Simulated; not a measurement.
# Notes on BaAgBi

```yaml
crystal:
  lattice:
    - [2.45887, 4.25889, 0.00000]
    - [-2.45887, 4.25889, 0.00000]
    - [0.00000, 0.00000, 9.08090]
  atoms:
    - { symbol: Bi, position: [0.33330, 0.33340, 0.75000] }
    - { symbol: Bi, position: [0.66660, 0.66670, 0.25000] }
    - { symbol: Ba, position: [0.33330, 0.33340, 0.25000] }
    - { symbol: Ba, position: [0.66660, 0.66670, 0.75000] }
    - { symbol: Ag, position: [0.00000, 0.00000, 0.00000] }
    - { symbol: Ag, position: [0.00000, 0.00000, 0.50000] }
```

Single point with PBE, no spin polarisation. Cutoff 420 eV, PAW datasets, 8×8×4 Γ-centred k mesh, fermi-dirac filling (width 0.1 eV).

- Contacts: Bi–Ba at 2.84 Å: least valence density 0.36 e/Å³ and ELF 0.26 there. Ag–Bi at 3.64 Å: least valence density 0.11 e/Å³ and ELF 0.25 there. Ag–Ba at 3.64 Å: least valence density 0.07 e/Å³ and ELF 0.07 there. These are pseudo-fields; inside the PAW spheres they differ from the all-electron ones.
- Formation energy: 0.53 eV an atom against the elements' usual phases (free molecules for gases, crystals otherwise, with no correction for O₂ or N₂), so at this geometry it isn't bound against them. Relaxing would lower it.
- At the Fermi level: It is a metal, with about 2 states/eV a cell as the mean within 0.25 eV of the Fermi level, mostly Bi p (61 %).
- Stress: The pressure is 12.9 GPa (compression positive), so with the atoms held at these fractions the cell would first expand. The principal stresses -5.9, 22.3, 22.3 GPa differ, so its shape would change too.
- Charges: Bader charges in e: Ba +0.97, Ag -0.34, Bi -0.63. In the mean Ba gives up most and Bi takes most.

Origin: a database entry at a rescaled volume. Caveats: atoms or cell far from equilibrium.

The run behind this (6 atoms in its input) took 96 s of wall time on one thread (processor not recorded). The program was a development build.
